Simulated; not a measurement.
**Levels of theory for MgCl2 (R-3m)**

All numbers come from an electronic-structure code. (Simulation; spin polarisation is off.)

Structure: MgCl2 (started from an entry of an open crystallographic database), at its r2SCAN+rVV10 minimum. Space group R-3m (No. 166), trigonal; conventional cell a = 3.625 Å, c = 17.537 Å, 22.17 Å³ an atom. Mg has 6 Cl at 2.50 Å; Cl has 3 Mg at 2.50 Å.

```xyz
3
Lattice="1.8124 1.0464 5.8456 -1.8124 1.0464 5.8456 0.0000 -2.0928 5.8456" Properties=species:S:1:pos:R:3 pbc="T T T"
Mg    0.0000    0.0000    0.0000
Cl    0.0000    0.0000    4.4781
Cl    0.0000    0.0000   13.0587
```

Relaxed lattice by functional, symmetry kept:

| functional | k mesh | a (Å) | c (Å) | volume (Å³/atom) |
| --- | --- | --- | --- | --- |
| PBE-D3(BJ) | 8×8×8 | 3.624 | 17.599 | 22.25 |
| r2SCAN+rVV10 | 8×8×8 | 3.625 | 17.537 | 22.17 |
| PBE-D4 | 8×8×8 | 3.635 | 17.752 | 22.57 |

On this one geometry the levels give:

| level | k mesh | gap (eV) | kind | edges | least direct gap (eV) | rough cost |
| --- | --- | --- | --- | --- | --- | --- |
| LDA | 8×8×8 | 5.17 | direct | Γ | 5.17 | 4 core-seconds |
| PBE | 8×8×8 | 5.57 | direct | Γ | 5.57 | 6 core-seconds |
| r2SCAN | 8×8×8 | 6.43 | direct | Γ | 6.43 | 12 core-seconds |
| HSE06 | 6×6×6 | 6.97 | direct | Γ | 6.97 | 3 core-minutes |
| DDH-PBE0 | 6×6×6 | 8.55 | direct | Γ | 8.55 | 4 core-minutes |
| PBE0 | 6×6×6 | 7.70 | direct | Γ | 7.70 | 3 core-minutes |
| r2SCAN0 | 6×6×6 | 8.21 | direct | Γ | 8.21 | 5 core-minutes |
| Hartree-Fock | 6×6×6 | 14.45 | direct | Γ | 14.45 | 4 core-minutes |
| G0W0@PBE (198 empty bands, 120 eV, 4×4×4) | 4×4×4 | 8.04 | – | Γ (mesh) | – | 2.1 core-minutes |
| G0W0@PBE (492 empty bands, 220 eV, 4×4×4) | 4×4×4 | 8.17 | – | Γ (mesh) | – | 13 core-minutes |

PBE: smearing of 0.02 eV; the others have fixed occupations.
Wave cutoffs: 420 eV, 500 eV (r2SCAN, r2SCAN0).
The G0W0 gap is PBE's gap over the path plus the quasiparticle shift read on the mesh. The G0W0 figures hold for the stated bands, cutoff and mesh and aren't extrapolated.
Costs come from shared machines and give only the order; PBE's includes the band path. The runs had 2 threads of Arm Neoverse V1 (shared host).

With HSE06 the gap is 6.97 eV and direct, at Γ.

r2SCAN covers 61 % of the step from PBE to HSE06, while HSE06 needs about 18 times r2SCAN's cost (on a coarser mesh). Among these functionals the gap stays direct.

r2SCAN (ground state on 8×8×8): The clamped-ion dielectric constant comes out as 2.83 along x and y, 2.61 along z. Born charges, averaged over directions: Mg +2.02, Cl -1.01 e. PBE (ground state on 8×8×8): ε∞: 2.97 along x and y, 2.70 along z. Born charges, averaged over directions: Mg +2.02, Cl -1.01 e.
